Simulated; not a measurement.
## A series in volume ratio on LaGePt

Results calculated with an electronic-structure code, not measured. Plane-wave density functional theory, PAW datasets, Gaussian smearing 0.05 eV: equation of state, the given cell scaled in volume with shape and atoms relaxed at each volume.

The cell before it is scaled or strained (space group I4_1md, No. 109):
```
cell vectors (Å)
  -2.1460     2.1460     7.5147
   2.1460    -2.1460     7.5147
   2.1460     2.1460    -7.5147
atoms (fractions of the cell vectors)
Ge  0.66930  0.16930  0.50000
Ge  0.91930  0.91930  0.00000
La  0.24910  0.74910  0.50000
La  0.49910  0.49910  0.00000
Pt  0.83560  0.33560  0.50000
Pt  0.08560  0.08560  0.00000
```

Settings of every row: paw set soft_2; functional r2SCAN; spin treatment none; moment partition spheres; spin axis none; wave cutoff 500 eV; k mesh 10x10x10; symmetry use detected.

Atom hubbard u: 0 on all atoms.

Limits: no spin-orbit coupling, which can matter with elements this heavy; the cell comes from a prototype or a list of computed structures and needn't be the stable phase.

```
row  volume ratio  V (Å³/atom)  pressure (GPa)  energy above given cell (meV per atom)
  1          0.96       22.148               ?                                       ?
  2          0.98       22.609           2.246                                    3.19
  3             1       23.071           0.008                                       0
  4          1.02       23.532          -2.037                                    2.97
  5          1.04       23.994          -3.847                                   11.45
  6          1.07       24.686          -6.227                                   33.34
```

Question: what pressure and energy above given cell should row 1 give?

Worked fit of pressure. Take u = (V_r/V)^(2/3) − 1 with V_r = 23.532 Å³ an atom, which is twice the finite (Eulerian) strain; such expansions in the strain, on which the Birch-Murnaghan equation of state is built, carry the rest volume and the bulk modulus. The shown rows have u = 0.02703, 0.01328, 0, -0.01288, -0.03141. Least squares give pressure = −2.0272 + 146.889 × u + 419.25 × u² GPa; a straight line predicts inner rows, each left out in turn, worse (root mean square 0.17 against 0.014 GPa). The rows lie off it by -0.004, 0.011, -0.010, 0.003, 0.000 (root mean square 0.007 GPa). The pressure vanishes at u = 0.0133, or V = 23.07 Å³ an atom, and there the bulk modulus with shape and atoms relaxed is B = −V dP/dV = (2/3)(1 + u) dP/du = 107 GPa. The withheld row has u = 0.04124, so the fit gives −2.0272 + 146.889 × (0.04124) + 419.25 × (0.04124)² = 4.744 GPa.

The calculation gave 4.746 GPa. The fit lies 0.002 GPa (0.018 % of the column's range) below it; its largest miss of a shown row is 0.011 GPa. This row lies beyond the range of the fit.

Worked fit of energy above given cell. Take u = (V_r/V)^(2/3) − 1 with V_r = 23.532 Å³ an atom, which is twice the finite (Eulerian) strain; such expansions in the strain, on which the Birch-Murnaghan equation of state is built, carry the rest volume and the bulk modulus. The shown rows have u = 0.02703, 0.01328, 0, -0.01288, -0.03141. Least squares give energy above given cell = 2.963 − 443.08 × u + 16688.5 × u² meV per atom; a straight line predicts inner rows, each left out in turn, worse (root mean square 6.7 against 0.023 meV per atom). The rows lie off it by 0.01, -0.02, 0.01, 0.01, 0.00. Its lowest point lies at u = 0.0133, or V = 23.07 Å³ an atom, and the curvature there gives the bulk modulus with shape and atoms relaxed, B = (4/9)(1 + u)² E″(u)/V = 106 GPa. The withheld row has u = 0.04124, so the fit gives 2.963 − 443.08 × (0.04124) + 16688.5 × (0.04124)² = 13.07 meV per atom.

The calculation gave 13.22 meV per atom. The fit lies 0.15 meV per atom (1.1 % of the value, 0.45 % of the column's range) below it; its largest miss of a shown row is 0.02 meV per atom. This row lies beyond the range of the fit.

Wall time of the runs with 6 atoms in the input, where recorded: r2SCAN fixed-volume relaxation (5 runs), 1.9 to 3.1 min each; r2SCAN single point, 3.2 min. They ran on 4 threads of AMD EPYC 7R43 (Zen 3). Launch command: `dft run input.yaml --threads 4 --pin off --max-ram 7168MiB --backend cpu --events-out ev --progress --plain --runs-dir out`. The times give a sense of scale, and aren't a controlled comparison. The hosts were shared with other jobs. The program was a development build.
